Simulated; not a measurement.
# Li2O with Zn replacing Li: field gradients at two levels of theory

Cell: a supercell of Li2O (antifluorite type, Fm-3m) built from a refined structure from the COD, with the ions relaxed around the defect (PBE).

```cif
data_structure
_symmetry_space_group_name_H-M 'P 1'
_symmetry_Int_Tables_number 1
_cell_length_a 6.5195
_cell_length_b 6.5195
_cell_length_c 6.5195
_cell_angle_alpha 60.000
_cell_angle_beta 60.000
_cell_angle_gamma 60.000
_cell_volume 195.94
loop_
_atom_site_label
_atom_site_type_symbol
_atom_site_fract_x
_atom_site_fract_y
_atom_site_fract_z
_atom_site_occupancy
Zn1 Zn 0.12572 0.12572 0.12428 1
Li2 Li 0.12604 0.12604 0.62396 1
Li3 Li 0.12591 0.62500 0.12501 1
Li4 Li 0.12591 0.62500 0.62408 1
Li5 Li 0.62500 0.12591 0.12501 1
Li6 Li 0.62500 0.12591 0.62408 1
Li7 Li 0.62512 0.62512 0.12488 1
Li8 Li 0.62569 0.62569 0.62431 1
Li9 Li 0.37556 0.37556 0.37444 1
Li10 Li 0.38379 0.38379 0.86621 1
Li11 Li 0.38350 0.86738 0.38265 1
Li12 Li 0.38350 0.86738 0.86646 1
Li13 Li 0.86738 0.38350 0.38265 1
Li14 Li 0.86738 0.38350 0.86646 1
Li15 Li 0.86763 0.86763 0.38237 1
Li16 Li 0.87558 0.87558 0.87442 1
O17 O 0.99351 0.99351 0.99248 1
O18 O 0.99351 0.99351 0.52051 1
O19 O 0.99346 0.52167 0.99243 1
O20 O 0.99744 0.50157 0.50050 1
O21 O 0.52167 0.99346 0.99243 1
O22 O 0.50157 0.99744 0.50050 1
O23 O 0.50157 0.50157 0.99637 1
O24 O 0.50157 0.50157 0.50050 1
```

Atoms are numbered from 1 in the order listed; like atoms form one site, named after its first atom.

First run. Method: Kohn–Sham DFT, PBE, plane waves and PAW, scalar-relativistic, collinear spin, 420 eV cutoff, Γ-centred 4×4×4 k-points, Fermi–Dirac smearing 0.01 eV. Start moments as typed (μB): 1 on each Zn, none on the rest.

| site | atom | V_zz (10²¹ V/m²) | η | m (μB) |
| --- | --- | --- | --- | --- |
| Zn | 1 | -0.038 | 1.00 | 0.05 |
| Li2 | 2 | -0.025 | 0.43 | 0.00 |
| Li10 | 10 | -0.097 | 0.44 | 0.00 |
| Li11 | 11 | -0.096 | 0.44 | 0.00 |
| Li15 | 15 | -0.094 | 0.43 | 0.00 |
| O17 | 17 | 1.93 | 0.00 | 0.05 |
| O20 | 20 | 0.37 | 0.02 | 0.00 |
| O23 | 23 | 0.38 | 0.02 | 0.00 |

Second run. The same atoms and settings, except that the functional is r2SCAN and the cutoff is 500 eV.

Problem. What does the second run give?

Solution. 

| site | atom | V_zz | η | change of V_zz | m (μB) |
| --- | --- | --- | --- | --- | --- |
| Zn | 1 | -0.038 | 1.00 | 0.00 | 0.09 |
| Li2 | 2 | -0.027 | 0.54 | 0.00 | 0.00 |
| Li10 | 10 | -0.097 | 0.31 | 0.00 | 0.00 |
| Li11 | 11 | -0.095 | 0.30 | 0.00 | 0.00 |
| Li15 | 15 | -0.094 | 0.30 | 0.00 | 0.00 |
| O17 | 17 | 1.35 | 0.00 | -0.58 | 0.09 |
| O20 | 20 | 0.42 | 0.01 | +0.05 | 0.01 |
| O23 | 23 | 0.43 | 0.01 | +0.05 | 0.01 |

The largest change of V_zz is on O17, from 1.93 to 1.35. Sites with |V_zz| of 0.02 or less aren't listed. The absolute magnetisation of the cell goes from 0.6 to 1.1 μB.

The defect repeats with the cell of 24 atoms, so it feels its images: sites between two images don't show the values beside a lone defect, and zeros or small values of η there can come from the images' arrangement. The defect cell has no gap above 0.1 eV on its mesh, so the values can hang on the smearing and the k-mesh. With these PAW files V_zz is typically within 2 to 3 % of all-electron values, but misses above 10 % occur on Li. The run lost most of its start moments on Zn; a state with other moments may lie lower.
For the first run: The centre was started off its lattice site, so that it could distort. The cell keeps the host's lattice, where the PBE pressure is 7 GPa.
For the second run: The program didn't check the stability of this electronic state in full, so a lower one may lie near.

Of two timed runs behind this (inputs of 24 atoms), the shorter needed 4.6 min of wall time and the longer 4.8 min, on one thread of Arm Neoverse V1. Launch command: `dft run input.yaml --threads 1 --pin off --max-ram 3072MiB --backend cpu --events-out ev --progress --plain --runs-dir out`. The machines were shared, and the program was a development build.
